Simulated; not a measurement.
# CdO under changes of volume

One of the cells (16.468 Å³/atom); the others are scaled copies at fixed shape and fractional positions:

```
Cd O
1.0
     3.64389    0.00000    0.00000
    -1.82195    3.15571    0.00000
     0.00000    0.00000    5.72849
Cd O
2 2
Cartesian
  0.0000 2.1038 5.7208
  1.8219 1.0519 2.8566
  0.0000 2.1038 2.2126
  1.8219 1.0519 5.0768
```

Measurements of this composition are mostly on another form, of space group No. 225.

| Quantity | Value |
| --- | --- |
| Program | unnamed code |
| Functional | PBE |
| Potentials or basis | all-electron LAPW, scalar-relativistic |
| Cutoff | 352 eV (chosen from the basis error) |
| Basis error allowed | 0.001 eV/atom |
| k mesh | 8 × 8 × 5 |
| Occupations | fermi-dirac, width 0.05 eV |
| Spin | no spin polarisation |

```tsv
volume (Å³/atom)	energy over the lowest point (meV/atom)	pressure (GPa)	largest force (eV/Å)
15.480	40.95	10.0	0.034
15.809	23.21	7.3	0.024
16.139	?	?	?
16.468	3.27	2.6	0.007
16.797	0.00	0.6	0.001
17.127	0.59	-1.2	0.008
17.456	4.64	-2.7	0.015
```

Task: What does the run at 16.139 Å³/atom give?

Result: Energy over the lowest point 10.83 meV/atom; pressure 4.8 GPa; largest force 0.016 eV/Å.

Worked out: A Birch-Murnaghan fit of order 3 (a polynomial in V^(-2/3)) to the other rows has its minimum at 16.91 Å³/atom with B0 = V·E''(V) = 93 GPa and B' = 4.7 at fixed shape and positions, which overstates the stiffness. It gives 10.82 meV/atom at 16.139 Å³/atom, against the run's 10.83, and -dE/dV = 4.8 GPa, against 4.8.

Energies are extrapolated to zero smearing.

Run times: 7 timed runs behind this (PBE single point; inputs of 4 atoms) needed 19 to 20 s of wall time each (median 20 s), on 2 threads of Intel Xeon Platinum 8488C (Sapphire Rapids). Launch command: `dft run input.yaml --threads 2 --pin off --max-ram 6144MiB --backend cpu --events-out ev --progress --plain --runs-dir out`. The hosts were shared, and the program was a development build.
